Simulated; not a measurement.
# TiS (P-6m2): further runs

One crystal, TiS, is run at these levels: HSE03, HSEsol, r2SCAN0, r2SCANh, r2SCAN50; tasks: relaxation of cell and atoms, single point.

Program: an electronic-structure code. These are calculated values, not measurements. Logs are shortened: lines on timing, memory, paths and dates and some standing lists are left out, and cuts for length are marked.

### 1 The structure

It takes space group P-6m2 (No. 187, hexagonal). Conventional cell: a = 3.267 Å, b = 3.267 Å, c = 3.217 Å, α = 90.00°, β = 90.00°, γ = 120.00°. Ti (site symmetry -6m2) is surrounded by 6 S at 2.48 Å. S (site symmetry -6m2) is surrounded by 6 Ti at 2.48 Å.

The cell comes from a database or a generator and needn't be the stable form of this composition.

### 2 Relaxation of cell and atoms, HSE03

Input file input:

```
crystal:
  lattice:
    - [3.2671707815, 0.0, 0.0]
    - [-1.6335853908, 2.8294528953, 0.0]
    - [0.0, 0.0, 3.21706211]
  atoms:
    - { symbol: Ti, position: [0.6666666667, 0.3333333333, 0.0] }
    - { symbol: S, position: [0.0, 0.0, 0.5] }
hamiltonian:
  xc: { exchange: pbe, correlation: pbe, exx: { coeff: 0.25, omega: 0.3 } }
  pseudopotentials: { kind: paw }
kpoints:
  mp_grid: { grid: [5, 5, 4] }
scf:
  occupations: { method: fermi_dirac, width: 0.05 }
output:
  forces: true
  stress: true
  eigenvalues: true
relax:
  f_tol: 0.01
  max_steps: 40
  cell: { stress_tol: 0.05 }
```

Potentials or basis: built-in PAW.

The log of the run:

```text
GPUs: using 1 of 1 available (devices: 1).
Engine: dft, x86_64-unknown-linux-gnu
Pseudopotentials: kind: paw
Pseudopotential: Ti, paw, valence charge 12, recommended cutoff 420 eV (normal), Ti.paw
Pseudopotential: S, paw, valence charge 6, recommended cutoff 420 eV (normal), S.paw
Functional definition: unnamed
  parameter a_1 = 0.25
  parameter omega_1 = 0.3/angstrom
  exchange = pbe_x + (-a_1)*pbe_x_sr(omega_1) + a_1*exact_x_sr(omega_1)
  correlation = pbe_c
device memory: the entry about to start is reckoned to put 0.4 GiB on a device that reports 60.9 GiB free (of which the cap on the GPU budget leaves the run 18.0 GiB)
GPU FFT provider: cuFFT
GPU libraries: cuBLAS 13.8.2, cuFFT 12.4.0, cuSOLVER 12.3.4
Crystal: 2 atoms, lattice volume = 29.740 Å³
Basis set: ecut = 420 eV, 611 PW (Γ), exchange–correlation on 48×48×48 points (8 copies of the dense FFT grid, shifted against one another)
Bands: 13, of which v1, the nominal top of the filled ones, is band 9 counted from 1 (8 counted from 0)
Symmetry: 12 space group operations
Space group: P-6m2 (ITA 187), of the structure as read, at distance tolerance 3.1e-5 Å
k-points: 15 of 100 (time reversal used)
Non-local potential: Ti, projectors of the file, l = 0: 3, l = 1: 2, l = 2: 3, l = 3: 1
Non-local potential: S, projectors of the file, l = 0: 2, l = 1: 2, l = 2: 2
PAW form: soft (Blöchl's): semilocal exchange-correlation on the pseudo side does not see the compensation charge
PAW frozen core: Ti, regenerated for the run's functional, and the local potential with it (the file was generated under x = pbe(κ = 0.804, μ = 0.2195149727645171), c = pbe(β = 0.06672455060314922))
PAW frozen core: S, regenerated for the run's functional, and the local potential with it (the file was generated under x = pbe(κ = 0.804, μ = 0.2195149727645171), c = pbe(β = 0.06672455060314922))
PAW one-centre angular grid: Ti, 590 points (default); XC on 64 Gauss nodes
PAW one-centre angular grid: S, 110 points (default); XC on 64 Gauss nodes
Initial density: superposition of atomic densities (neutral atoms: chi_scale 0, normalization atom), corrected by the library's trained network
Initial wavefunctions: pseudopotential atomic-orbital guess
GPU buffer pool allocated for 13824 grid points (all kernels)
GPU transforms: local potential and band sums: pruned to the plane-wave sphere, on 24×24×24
Functional: x = pbe(κ = 0.804, μ = 0.2195149727645171), c = pbe(β = 0.06672455060314922), warm-up for x = pbe(κ = 0.804, μ = 0.2195149727645171) + 0.25 (exact − pbe) at short range (hse, ω = 0.3 Å⁻¹), c = pbe(β = 0.06672455060314922)
SCF iter   1: F=—  HF=-3404.690917 eV  |F-HF|=—  |Δ(HF+E_count)|=         —  Δρ=6.90e-3  dr2=1.16e-2  ethr=1.77e-3  ⟨swp⟩=5.1  Hψ=801  notcnv=0
preconditioner: auto → none  [insulator: Δε(μ)=0.229 eV  Ē_g=8.093 eV  σ=0.050 eV  W_gap=0.77  n_scr=8 (ndim 8)  ℏωp=21.5 eV  f_vac=0.000  D(μ)=0.41/eV (n_scr^D=0)]
iter 2 solved again at ethr=6.35e-6 eV; its pass at ethr=6.45e-5 eV (dr2=1.14e-3 eV) is discarded
SCF iter   2: F=—  HF=-3404.689677 eV  |F-HF|=—  |Δ(HF+E_count)|=   1.24e-3  Δρ=2.58e-3  dr2=1.12e-3  ethr=6.35e-6  ⟨swp⟩=2.5  Hψ=854  notcnv=0
SCF iter   3: F=—  HF=-3404.690132 eV  |F-HF|=—  |Δ(HF+E_count)|=   4.54e-4  Δρ=7.20e-4  dr2=8.11e-5  ethr=6.23e-6  ⟨swp⟩=2.5  Hψ=348  notcnv=0
SCF iter   4: F=—  HF=-3404.690200 eV  |F-HF|=—  |Δ(HF+E_count)|=   6.78e-5  Δρ=9.04e-5  dr2=2.49e-6  ethr=4.50e-7  ⟨swp⟩=4.1  Hψ=400  notcnv=0
SCF iter   5: F=—  HF=-3404.690200 eV  |F-HF|=—  |Δ(HF+E_count)|=   1.19e-7  Δρ=3.47e-5  dr2=2.51e-7  ethr=1.38e-8  ⟨swp⟩=3.9  Hψ=444  notcnv=0
SCF iter   6: F=—  HF=-3404.690200 eV  |F-HF|=—  |Δ(HF+E_count)|=   3.49e-8  Δρ=7.93e-6  dr2=2.53e-8  ethr=1.40e-9  ⟨swp⟩=4.2  Hψ=402  notcnv=0
SCF iter   7: F=—  HF=-3404.690200 eV  |F-HF|=—  |Δ(HF+E_count)|=   4.86e-9  Δρ=3.46e-6  dr2=4.95e-9  ethr=1.41e-10  ⟨swp⟩=2.9  Hψ=353  notcnv=0
SCF iter   8: F=—  HF=-3404.690200 eV  |F-HF|=—  |Δ(HF+E_count)|=  7.53e-10  Δρ=4.44e-7  dr2=4.48e-11  ethr=2.75e-11  ⟨swp⟩=3.9  Hψ=404  notcnv=0
SCF iter   9: F=-3404.690200 eV  HF=-3404.690200 eV  |F-HF|=2.73e-12  |Δ(HF+E_count)|=  1.64e-11  Δρ=1.30e-7  dr2=4.01e-12  ethr=1.00e-12  ⟨swp⟩=3.3  Hψ=406  notcnv=0
SCF 1 converged in 9 iterations: F = -3404.690200 eV  dr2 = 4.01e-12
[... 127 lines left out ...]
Frozen-core exchange: fock
SCF iter   1: F=—  HF=-3404.766551 eV  |F-HF|=—  |Δ(HF+E_count)|=         —  Δρ=3.03e-5  dr2=3.48e-7  ethr=1.84e-7  ⟨swp⟩=4.1  Hψ=491  notcnv=0
preconditioner: auto → none  [metal: Δε(μ)=0.233 eV  Ē_g=9.460 eV  σ=0.050 eV  W_gap=0.49  n_scr=8 (ndim 8)  ℏωp=21.8 eV  f_vac=0.000  D(μ)=0.23/eV (n_scr^D=0)]
SCF iter   2: F=—  HF=-3404.766551 eV  |F-HF|=—  |Δ(HF+E_count)|=   4.43e-8  Δρ=9.89e-6  dr2=2.60e-8  ethr=1.66e-9  ⟨swp⟩=4.0  Hψ=465  notcnv=0
SCF iter   3: F=—  HF=-3404.766551 eV  |F-HF|=—  |Δ(HF+E_count)|=   1.15e-7  Δρ=3.02e-6  dr2=2.43e-9  ethr=7.35e-11  ⟨swp⟩=4.1  Hψ=500  notcnv=0
SCF iter   4: F=—  HF=-3404.766551 eV  |F-HF|=—  |Δ(HF+E_count)|=  9.51e-10  Δρ=9.10e-7  dr2=3.78e-10  ethr=1.12e-11  ⟨swp⟩=3.3  Hψ=411  notcnv=0
SCF iter   5: F=-3404.766551 eV  HF=-3404.766551 eV  |F-HF|=3.96e-11  |Δ(HF+E_count)|=   3.09e-9  Δρ=6.20e-7  dr2=7.76e-11  ethr=1.00e-12  ⟨swp⟩=4.7  Hψ=522  notcnv=0
SCF 9 stopped early in 5 iterations: F = -3404.766551 eV  dr2 = 7.76e-11
hybrid outer 2: dexx = +1.527e-7 eV, tail = 8.56e-10 eV, Δε = 1.21e-3 eV (about 1.94e-5 eV left of the loop's levels)
GPU FFT provider: cuFFT
[... 63 lines left out ...]
SCF iter   6: F=-3404.766526 eV  HF=-3404.766526 eV  |F-HF|=1.18e-11  |Δ(HF+E_count)|=   1.70e-9  Δρ=2.23e-7  dr2=1.68e-11  ethr=1.00e-12  ⟨swp⟩=5.0  Hψ=564  notcnv=0
SCF 13 converged in 6 iterations: F = -3404.766526 eV  dr2 = 1.68e-11
hybrid outer 1: dexx = +6.253e-8 eV, tail = 2.44e-10 eV
GPU FFT provider: cuFFT
GPU libraries: cuBLAS 13.8.2, cuFFT 12.4.0, cuSOLVER 12.3.4
GPU buffer pool allocated for 13824 grid points (all kernels)
GPU transforms: local potential and band sums: pruned to the plane-wave sphere, on 24×24×24
Exchange kernel: α = 0.2500, screened, ω = 0.3000 Å⁻¹, Wigner–Seitz truncation, v(0) = 501.9487 eV·Å³, q-mesh 5×5×4, nearest image of the exchange supercell L = 12.77 Å, pair-density grid 15×15×15, without the augmentation charges, whose exchange is taken in its separable form by FFT convolution over the k-point mesh (sized by the pseudopotential files, 20×20×24 at the most), smooth part of the exact exchange by density-matrix convolution in up to 1.08 GiB of GPU memory as planned if the GPU has room (build and FFT work areas not counted)
Frozen-core exchange: fock
SCF iter   1: F=—  HF=-3404.766526 eV  |F-HF|=—  |Δ(HF+E_count)|=         —  Δρ=4.37e-7  dr2=3.44e-11  ethr=6.77e-12  ⟨swp⟩=10.6  Hψ=723  notcnv=0
preconditioner: auto → none  [insulator: Δε(μ)=0.253 eV  Ē_g=9.457 eV  σ=0.050 eV  W_gap=0.51  n_scr=8 (ndim 8)  ℏωp=21.8 eV  f_vac=0.000  D(μ)=0.23/eV (n_scr^D=0)]
SCF iter   2: F=-3404.766526 eV  HF=-3404.766526 eV  |F-HF|=9.09e-13  |Δ(HF+E_count)|=  1.86e-11  Δρ=1.62e-7  dr2=5.08e-12  ethr=1.00e-12  ⟨swp⟩=2.0  Hψ=334  notcnv=0
SCF 14 converged in 2 iterations: F = -3404.766526 eV  dr2 = 5.08e-12
  Residual-converged pass: ⟨swp⟩=4.8  Hψ=569  notcnv=0  max |occ|·‖R‖ = 1.0e-8 eV (tolerance 1.0e-8 eV)  dr2=4.42e-12  dr2_onsite=1.71e-12  max |Δocc| = 2.0e-13
hybrid outer 2: dexx = +1.016e-11 eV, tail = 1.35e-11 eV, Δε = 8.23e-6 eV (about 2.02e-6 eV left of the loop's levels)
relax step   5: F+E_penalty+E_count = -3404.76652603 eV  Δ(F+E_penalty+E_count) = +1.478e-4 eV  max|allowed force component| = 2.082e-17 eV/Å  Δτ_max = 0.0000 Å  P = +0.004 GPa  Ω = 29.086 Å³  stress off target by 9.84e-3 GPa  SCF on the basis re-selected at this cell (its energy is not comparable with the rows above)  (8 SCF iters)
basis re-selected at this cell: Δ(F+E_penalty+E_count) = +1.478e-4 eV, ΔP = +0.004 GPa vs the last step (what re-selecting the basis moved, of the pressure what is left beyond the Pulay correction that the steps carried, after the strain that the cell walked since its last selection, with what the two solves' SCF thresholds leave and, on support functions, any second-order correction that the steps lacked; it is no measure of the basis error at this ecutwfc). This SCF's stress stands 9.84e-3 GPa from its target on what of the cell is left free (relax.cell.stress_tol is 5.00e-2 GPa) and its largest allowed force component is 2.08e-17 eV/Å (relax.f_tol is 1.00e-2 eV/Å): within both
hybrid SCF converged: 2 outer / 8 inner (+0 warm-up), last move |dexx| = 1.02e-11 eV, tail = 1.35e-11 eV
Stability not checked: this state was not tested for a lower state beside it, because the functional holds exact exchange (a hybrid, or Hartree-Fock), whose exchange loop this test does not read (fock_operator; see scf.lower_state_search)
Free energy (F): -3404.766526 eV
Frozen-core exchange: fock
Harris-Foulkes:  -3404.766526 eV  (|F-HF|=9.09e-13)
Internal energy: -3404.764722 eV  (E = F + TS)
E sigma→0 (E₀):  -3404.765624 eV
Entropy (-TS):   -0.001804 eV (-0.902 meV/atom)
Fermi energy:    14.188306 eV
--- Per-component energies (eV) ---
  E_band       = -159.849858
  E_kinetic    = 384.157933
  E_local      = -905.567461  (includes V_loc(G=0)·N_el)
  E_nonlocal   = 33.207195
  E_hartree    = 373.068009
  E_xc         = -161.773619
  E_vxc        = -173.511650  (∫ρ·V_xc dr)
  E_exx        = -48.212505  (= α·E_x^exact, valence–valence)
  E_paw        = -1634.715040  (= ΣΔE_a)
  E_vpaw       = -147.847018  (= ΣTr[D̂ρ^β])
  E_aug_tail   = 0.000118  (compensation charges beyond the density's cutoff)
  E_ewald      = -1444.665267
  E_core_change = -0.264085  (= ΣΔE_core)
  E_smearing   = -0.001804  (= −TS)
  E_closure    = 0.000001  (closes the sum)
  Σ components = -3404.766526   (vs F -3404.766526, Δ=0.00e0)
--- Forces (eV/Å), atoms counted from 1 ---
  atom   1  Ti     0.00000000     0.00000000    -0.00000000
  atom   2  S     -0.00000000     0.00000000    -0.00000000
  max |Σ_I F_I| component: 1.16e-16 eV/Å
--- Stress (GPa, compression-positive) ---
        0.000543       0.000000      -0.000000
        0.000000       0.000543       0.000000
       -0.000000       0.000000       0.009843
  P = ⅓ Tr σ = 0.0036 GPa (0.036 kbar)
--- Band table (eV; the first three rows and the last of 15) ---
  k-point 0: bands = ["-47.9397", "-22.6382", "-22.4622", "-22.4622", "-3.7100", "10.2488", "10.2488", "10.7300", "11.4226", "15.9286", "15.9286", "17.1140", "17.1140"]
  k-point 1: bands = ["-47.9310", "-22.7562", "-22.4517", "-22.4517", "-2.9984", "7.0982", "10.6056", "10.6056", "14.1857", "14.4384", "14.4384", "17.4280", "17.4280"]
  k-point 2: bands = ["-47.9223", "-22.8716", "-22.4412", "-22.4412", "-2.0607", "4.8731", "10.9435", "10.9435", "14.0089", "14.0089", "16.0571", "16.3823", "16.3823"]
  k-point 14: bands = ["-47.8924", "-22.8011", "-22.6537", "-22.5468", "-1.0911", "6.7355", "6.7950", "8.6055", "13.3478", "16.6258", "17.1412", "17.1863", "18.9301"]
--- Relaxed structure (4 steps of the walk, 4 accepted, 1 SCFs on fresh bases) ---
  F+E_penalty+E_count = -3404.76652603 eV   max|allowed force component| = 2.082e-17 eV/Å   (the final SCF, on the basis selected at the relaxed cell)
  cell:  # Å, volume = 29.0860 Å³
    - [3.24343342141738, 2.865772318783458e-11, 8.990162834804697e-19]
    - [-1.6217167107335084, 2.8088957384166013, -4.495081417471142e-19]
    - [8.852280505889614e-19, -1.3644535265167228e-34, 3.1925948570443623]
  atoms:
    - { symbol: Ti, position: [0.6666666666666666, 0.3333333333333333, 4.81482486096809e-35] }
    - { symbol: S, position: [-2.775557561562891e-17, 2.2689073541120446e-34, 0.5] }
```

Run time: 38 s. Hardware: 1 × NVIDIA H100 80GB HBM3 with 2 threads of AMD EPYC 7R13 (Zen 3), shared host; peak memory 1.6 GiB.

Results:

| Item | Value |
| --- | --- |
| Free energy | -3404.7665 eV |
| Relaxed volume | 14.54 Å³/atom |
| Relaxed cell | a = 3.243 Å, b = 3.243 Å, c = 3.193 Å, α = 90.00°, β = 90.00°, γ = 120.00° |
| Space group after relaxing (to 0.05 Å) | P-6m2 (No. 187) |
| Energy gained by relaxing | 3.5 meV/atom |
| Ionic steps | 5 |
| Pressure after relaxing | 0.0 GPa |
| Band gap on the k mesh | none (metal or under the smearing width) |

Step by step:
```csv
step,energy change (eV),largest force (eV/Å),volume (Å³)
1,0.0000,0.0000,29.74
2,-0.0069,0.0000,29.11
3,-0.0070,0.0000,29.08
4,-0.0072,0.0000,29.09
5,-0.0070,0.0000,29.09
```

Final structure:
```cif
data_structure
_symmetry_space_group_name_H-M 'P 1'
_symmetry_Int_Tables_number 1
_cell_length_a 3.2434
_cell_length_b 3.2434
_cell_length_c 3.1926
_cell_angle_alpha 90.000
_cell_angle_beta 90.000
_cell_angle_gamma 120.000
_cell_volume 29.09
loop_
_atom_site_label
_atom_site_type_symbol
_atom_site_fract_x
_atom_site_fract_y
_atom_site_fract_z
_atom_site_occupancy
Ti1 Ti 0.66667 0.33333 0.00000 1
S1 S 0.00000 0.00000 0.50000 1
```

Caveat: the k mesh is coarse (spacing up to 0.49 Å⁻¹), so the values aren't converged, least of all with exact exchange; the plane-wave basis is chosen anew once the cell has moved, so the energies of steps on either side of that aren't comparable; the PAW data sets come from PBE, with cores solved anew for the run's functional, which leaves a small shift of forces and pressure.

### 3 Relaxation of cell and atoms, HSEsol

Changes to input since step 2:

```diff
@@ -9,3 +9,6 @@
 hamiltonian:
-  xc: { exchange: pbe, correlation: pbe, exx: { coeff: 0.25, omega: 0.3 } }
+  xc:
+    exchange: hjs_pbesol
+    correlation: pbesol
+    exx: { coeff: 0.25, omega: 0.207 }
   pseudopotentials: { kind: paw }
```

Potentials or basis: built-in PAW.

Wall time 31 s (1 × NVIDIA H100 80GB HBM3 with 2 threads of AMD EPYC 7R13 (Zen 3), shared host); peak memory 1.6 GiB.

Results (log left out):

```
Free energy                            : -3374.6985 eV
Relaxed volume                         : 14.15 Å³/atom
Relaxed cell                           : a = 3.212 Å, b = 3.212 Å, c = 3.167 Å, α = 90.00°, β = 90.00°, γ = 120.00°
Space group after relaxing (to 0.05 Å) : P-6m2 (No. 187)
Energy gained by relaxing              : 17.9 meV/atom
Ionic steps                            : 5
Pressure after relaxing                : 0.0 GPa
Band gap on the k mesh                 : none (metal or under the smearing width)
```

Step by step:
```
step  energy change (eV)  largest force (eV/Å)  volume (Å³)
   1              0.0000                0.0000        29.74
   2             -0.0342                0.0000        28.29
   3             -0.0357                0.0000        28.28
   4             -0.0361                0.0000        28.30
   5             -0.0358                0.0000        28.30
```

Final structure:
```yaml
crystal:
  lattice:
    - [3.21210, 0.00000, 0.00000]
    - [-1.60605, 2.78176, 0.00000]
    - [0.00000, 0.00000, 3.16737]
  atoms:
    - { symbol: Ti, position: [0.66667, 0.33333, 0.00000] }
    - { symbol: S, position: [0.00000, 0.00000, 0.50000] }
```

Levels at points of the mesh, in eV from the Fermi level:
| k point | band 5 | band 6 | band 7 | band 8 | band 9 | band 10 | band 11 | band 12 | band 13 |
| --- | --- | --- | --- | --- | --- | --- | --- | --- | --- |
| (0.00, 0.00, 0.00) | -18.26 | -4.10 | -4.10 | -3.56 | -3.02 | 1.87 | 1.87 | 3.18 | 3.18 |
| (0.00, 0.00, -0.50) | -16.50 | -9.67 | -3.36 | -3.36 | -0.22 | -0.22 | 2.04 | 2.34 | 2.34 |

Caveat: the k mesh is coarse (spacing up to 0.49 Å⁻¹), so the values aren't converged, least of all with exact exchange; the plane-wave basis is chosen anew once the cell has moved, so the energies of steps on either side of that aren't comparable; the PAW data sets come from PBE, with cores solved anew for the run's functional, which leaves a small shift of forces and pressure.

### 4 Single point, r2SCAN0

Changes to input since step 3:

```diff
@@ -9,6 +9,3 @@
 hamiltonian:
-  xc:
-    exchange: hjs_pbesol
-    correlation: pbesol
-    exx: { coeff: 0.25, omega: 0.207 }
+  xc: r2scan0
   pseudopotentials: { kind: paw }
@@ -22,5 +19 @@
   eigenvalues: true
-relax:
-  f_tol: 0.01
-  max_steps: 40
-  cell: { stress_tol: 0.05 }
```

Potentials or basis: built-in PAW.

The log of the run:

```text
Warning: output.stress: scf.convergence.dr2_threshold = 1e-7 eV (the SCF's general default) is looser than the 2e-10 eV advised for a printed stress (1e-10 eV for each atom of the cell: 2). What an SCF threshold leaves in a stress goes as its square root, and in the free energy as the threshold itself, and one threshold admits the most on a small cell: of the crystals measured, under no hybrid functional and no lock of the moments, on runs that ended without the residual-converged pass, on stresses that held no estimate of that error, the worst erred by over 100 MPa in a component at 1e-7 eV an atom and by under 5 at 1e-10. Set scf.convergence.dr2_threshold to 2e-10 eV or tighter. The threshold is an SCF's pass mark: one that does not reach it within its budget of iterations ends unconverged, or closes short of it on a stop that the run arms, and scf.convergence.dr2_threshold's page says what that costs each kind of run
Warning: output.stress: scf.exx.energy_threshold = 1e-6 eV is looser than the 2e-8 eV advised for a stress under a hybrid functional (1e-8 eV for each atom of the cell: 2). Every SCF of the exchange loop can meet its threshold on dr2 while the loop round them stops early: no threshold on dr2 bounds what that leaves in the stress. Set scf.exx.energy_threshold to 2e-8 eV or tighter. The threshold is the loop's pass mark: a loop that does not reach it within its budget of cycles ends unconverged, and scf.exx.energy_threshold's page has the law
GPUs: using 1 of 1 available (devices: 1).
Engine: dft, x86_64-unknown-linux-gnu
Pseudopotentials: kind: paw
Pseudopotential: Ti, paw, valence charge 12, recommended cutoff 500 eV (meta_gga), Ti.paw
Pseudopotential: S, paw, valence charge 6, recommended cutoff 500 eV (meta_gga), S.paw
Functional definition: r2SCAN0
  parameter a = 0.25
  parameter k0 = 0.174
  parameter k1 = 0.065
  parameter a1 = 4.9479
  exchange = (1 - a)*r2scan_x(k0 = k0, k1 = k1, a1 = a1) + a*exact_x
  correlation = r2scan_c
device memory: the entry about to start is reckoned to put 0.5 GiB on a device that reports 59.8 GiB free (of which the cap on the GPU budget leaves the run 18.0 GiB)
GPU FFT provider: cuFFT
GPU libraries: cuBLAS 13.8.2, cuFFT 12.4.0, cuSOLVER 12.3.4
Crystal: 2 atoms, lattice volume = 29.740 Å³
[... 81 lines left out ...]
  E_kinetic    = 383.065608
  E_local      = -917.180395  (includes V_loc(G=0)·N_el)
  E_nonlocal   = 32.713478
  E_hartree    = 375.198107
  E_xc         = -145.452117
  E_vxc        = -176.072904  (∫ρ·V_xc dr)
  E_exx        = -58.552576  (= α·E_x^exact, valence–valence)
  E_paw        = -1647.076907  (= ΣΔE_a)
  E_vpaw       = -151.628580  (= ΣTr[D̂ρ^β])
  E_aug_tail   = 0.000090  (compensation charges beyond the density's cutoff)
  E_vtau       = 8.729362  (kinetic-family band-sum trace: ∫τ·v_τ [+ j·A + Jᵃ·Aᵃ] dr)
  E_ewald      = -1434.023219
  E_core_change = -0.497340  (= ΣΔE_core)
  E_smearing   = -0.001403  (= −TS)
  E_closure    = -0.000000  (closes the sum)
  Σ components = -3411.806672   (vs F -3411.806672, Δ=4.55e-13)
--- Forces (eV/Å), atoms counted from 1 ---
  atom   1  Ti     0.00000000     0.00000000    -0.00000000
  atom   2  S      0.00000000     0.00000000    -0.00000000
  max |Σ_I F_I| component: 1.85e-17 eV/Å
--- Stress (GPa, compression-positive) ---
       -3.620619       0.000000      -0.000000
        0.000000      -3.620619       0.000000
       -0.000000       0.000000      -4.506008
  P = ⅓ Tr σ = -3.9157 GPa (-39.157 kbar)
--- Band table (eV; the first three rows and the last of 15) ---
  k-point 0: bands = ["-50.6277", "-24.5826", "-24.4167", "-24.4167", "-5.0319", "9.2925", "9.2925", "9.7576", "10.5896", "16.1943", "16.1943", "17.2775", "17.2775"]
  k-point 1: bands = ["-50.6196", "-24.6905", "-24.4077", "-24.4077", "-4.3280", "6.0256", "9.6644", "9.6644", "13.8233", "14.5508", "14.5508", "17.6155", "17.6155"]
  k-point 2: bands = ["-50.6118", "-24.7972", "-24.3984", "-24.3984", "-3.4019", "3.7635", "10.0683", "10.0683", "13.4816", "13.4816", "16.0865", "16.6095", "16.6095"]
  k-point 14: bands = ["-50.5843", "-24.7334", "-24.6021", "-24.4999", "-2.4068", "5.7532", "5.7585", "7.5996", "12.4797", "16.7287", "17.3527", "17.3932", "19.1767"]
```

It took 12 s on 1 × NVIDIA H100 80GB HBM3 with 2 threads of AMD EPYC 7R13 (Zen 3), shared host; peak memory 1.7 GiB.

What came out:

| Quantity | Value |
| --- | --- |
| Free energy | -3411.8067 eV |
| Pressure | -3.9 GPa |
| Band gap on the k mesh | none (metal or under the smearing width) |

Caveat: the k mesh is coarse (spacing up to 0.49 Å⁻¹), so the values aren't converged, least of all with exact exchange; the PAW data sets come from PBE, with cores solved anew for the run's functional, which leaves a small shift of forces and pressure; the thresholds are loose for stress.

(Part 1 of 2 ends here.)
